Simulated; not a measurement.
PtSeS (P3m1) from a database structure at its r2SCAN+rVV10 geometry, run in a plane-wave code at 3 levels of theory. No spin polarisation and no zero-point or thermal motion.

The LDA input:
```yaml
crystal:
  lattice:
    - [3.6419184823, 0.0, 0.0]
    - [-1.8209592412, 3.1539939242, 0.0]
    - [0.0, 0.0, 5.1720997165]
  atoms:
    - { symbol: Pt, position: [0.3333333333, 0.6666666667, 0.0079363626] }
    - { symbol: Se, position: [0.0, 0.0, 0.7517038543] }
    - { symbol: S, position: [0.6666666667, 0.3333333333, 0.2403597831] }
kpoints:
  mp_grid: { grid: [12, 12, 6] }
  band_path:
    path:
      - [0.0, 0.0, 0.0]
      - [0.5, 0.0, 0.0]
      - [0.3333333333, 0.3333333333, 0.0]
      - [0.0, 0.0, 0.5]
      - [0.5, 0.0, 0.5]
      - [0.3333333333, 0.3333333333, 0.5]
      - [0.0, 0.283854, 0.295573]
      - [0.0, 0.25, 0.3333333333]
    npoints: 1
hamiltonian:
  xc: lda
scf:
  occupations: { method: fixed }
  n_extra_bands: 4
output:
  forces: true
  stress: true
  eigenvalues: true
  write_density: true
  write_potential: true
  elf: true
  volumetric_format: npy
```

Main results, then, where recorded, the levels near the gap in eV from the Fermi energy (columns number the bands from 0), one row a point of the path (Γ, M, K, A, L, H, (0, 0.284, 0.296), (0, 1/4, 1/3)):
```
Crystal: 3 atoms, lattice volume = 59.410 Å³
Symmetry: 6 space group operations
Space group: P3m1 (ITA 156)
```
```
Basis set: ecut = 420 eV, 1145 PW (Γ)
k-points: 100 of 864 (time reversal used)
SCF converged after 8 iterations
Free energy (F): -18498.983289 eV
Fermi energy:    11.531462 eV
--- Forces (eV/Å), atoms counted from 1 ---
  atom   1  Pt      0.00000      0.00000      0.05611
  atom   2  Se      0.00000      0.00000      0.26364
  atom   3  S       0.00000      0.00000    -0.31974
--- Stress (GPa, compression-positive) ---
       -3.585803       0.000000       0.000000
        0.000000      -3.585803       0.000000
        0.000000       0.000000      -4.385644
  P = ⅓ Tr σ = -3.8524 GPa (-38.524 kbar)
```
```tsv
band_17	band_18	band_19	band_20	band_21	band_22
-1.122	-1.122	0.000	1.660	1.660	3.925
-3.235	-3.219	-2.798	0.904	2.215	4.801
-2.798	-1.797	-1.603	0.077	0.328	4.299
-1.580	-1.419	-1.419	2.276	2.276	4.907
-3.029	-2.805	-1.548	1.222	1.653	4.380
-3.508	-2.351	-2.198	1.528	2.024	6.259
-1.692	-1.519	-0.478	-0.002	1.160	4.202
-1.544	-1.313	-0.520	0.163	1.115	4.323
```

With LDA the valence top at Γ and the conduction bottom at k = (0, 0.284, 0.296) reach the same energy, so the least gap is zero; the least direct gap is 0.48 eV.

Task: Another run on the same cell gave
```
Basis set: ecut = 500 eV, 1531 PW (Γ)
k-points: 24 of 144 (time reversal used)
hybrid outer 1: dexx = +1.317e-3 eV, tail = 2.22e-6 eV
hybrid outer 2: dexx = +2.010e-8 eV, tail = 4.03e-9 eV, Δε = 2.36e-4 eV, ΔF = 1.23e-3 eV/Å
hybrid SCF converged: 2 outer / 11 inner (+6 warm-up)
Free energy (F): -18920.213199 eV
Fermi energy:    11.386267 eV
--- Forces (eV/Å), atoms counted from 1 ---
  atom   1  Pt      0.00000      0.00000    -0.03288
  atom   2  Se      0.00000      0.00000      0.22017
  atom   3  S       0.00000      0.00000    -0.18724
--- Stress (GPa, compression-positive) ---
       -0.363603       0.000000       0.000000
        0.000000      -0.363603       0.000000
        0.000000       0.000000       0.513452
  P = ⅓ Tr σ = -0.0713 GPa (-0.713 kbar)
```
```tsv
band_17	band_18	band_19	band_20	band_21	band_22
-1.268	-1.268	0.000	2.234	2.234	4.979
-3.740	-3.599	-3.136	1.565	2.882	5.776
-3.063	-2.146	-1.957	0.679	0.975	5.297
-1.812	-1.581	-1.581	2.910	2.910	5.984
-3.566	-3.085	-1.714	1.816	2.383	5.416
-4.073	-2.821	-2.659	2.175	2.715	7.424
-1.968	-1.766	-0.603	0.607	1.742	5.239
-1.767	-1.544	-0.603	0.706	1.697	5.370
```
Which level of theory and mesh gave it?

Result: It is r2SCANh, judged by the exchange loop and the size of the gap (a near hybrid could fit too), on 6×6×4; the blocks that differ from the first input, but for the band path:
```yaml
kpoints:
  mp_grid: { grid: [6, 6, 4] }
hamiltonian:
  xc: r2scanh
```
r2SCANh gives an indirect gap of 0.61 eV, from Γ to k = (0, 0.284, 0.296); the least direct gap is 1.21 eV at k = (0, 0.284, 0.296). The mean stress is close to zero (-0.1 GPa). (The program warns that its thresholds are loose for a hybrid's stress.)

HSE06. Against the first input these blocks differ (the band path and keys that only write files left aside):
```yaml
kpoints:
  mp_grid: { grid: [6, 6, 4] }
hamiltonian:
  xc: hse06
```

```
Basis set: ecut = 420 eV, 1145 PW (Γ)
k-points: 24 of 144 (time reversal used)
Exchange kernel: α = 0.2500, screened, ω = 0.2079 Å⁻¹, Wigner–Seitz truncation, v(0) = 1046.0228 eV·Å³, q-mesh 6×6×4
hybrid outer 1: dexx = +1.806e-2 eV, tail = 1.21e-4 eV
hybrid outer 2: dexx = +2.556e-6 eV, tail = 6.67e-8 eV, Δε = 2.22e-3 eV, ΔF = 9.07e-3 eV/Å
hybrid outer 3: dexx = +2.192e-9 eV, tail = 7.59e-10 eV, Δε = 1.22e-4 eV, ΔF = 4.59e-4 eV/Å
hybrid SCF converged: 3 outer / 16 inner (+7 warm-up)
Free energy (F): -18899.468458 eV
Fermi energy:    11.490244 eV
--- Forces (eV/Å), atoms counted from 1 ---
  atom   1  Pt      0.00000      0.00000    -0.01893
  atom   2  Se      0.00000      0.00000      0.34842
  atom   3  S       0.00000      0.00000    -0.32945
--- Stress (GPa, compression-positive) ---
       -1.074107       0.000000       0.000000
        0.000000      -1.074107       0.000000
        0.000000       0.000000      -0.182495
  P = ⅓ Tr σ = -0.7769 GPa (-7.769 kbar)
```
```tsv
band_17	band_18	band_19	band_20	band_21	band_22
-1.296	-1.296	0.000	2.188	2.188	4.717
-3.916	-3.711	-3.340	1.507	2.872	5.709
-3.161	-2.345	-2.177	0.598	0.914	5.252
-2.021	-1.604	-1.604	2.883	2.883	5.732
-3.855	-3.185	-1.800	1.770	2.355	5.354
-4.290	-3.077	-2.926	2.150	2.715	7.449
-2.127	-1.877	-0.690	0.534	1.709	5.151
-1.897	-1.647	-0.698	0.626	1.665	5.275
```

HSE06 gives an indirect gap of 0.53 eV, from Γ to k = (0, 0.284, 0.296); the least direct gap is 1.22 eV at k = (0, 0.284, 0.296). The mean pressure at these positions is -0.8 GPa, compression counted positive. (The program warns that its thresholds are loose for a hybrid's stress.)

Small level splittings and stresses of the hybrids carry the error of their coarser meshes.

Totals of different functionals can't be compared.

Spin-orbit coupling is left out, which matters wherever the heavy atoms make up the band edges.

The meshes of the hybrids are coarse, so their gaps aren't converged to the digits shown.

Run times: 6 timed runs behind this (inputs of 3 atoms) needed 6.5 s to 2.5 min of wall time each (median 57 s), on 2 threads of Intel Xeon Platinum 8488C (Sapphire Rapids). For example: LDA single point, 6.6 s; r2SCAN+rVV10 relaxation, 89 s; HSE06 single point, 1.7 min; r2SCANh single point, 2.5 min. Launch command: `dft run input.yaml --threads 2 --pin off --max-ram 2211MiB --backend cpu --events-out ev --progress --plain --runs-dir out`. Each time covers all that its run computed. The hosts were shared, so the times are rough. The program was a development build.
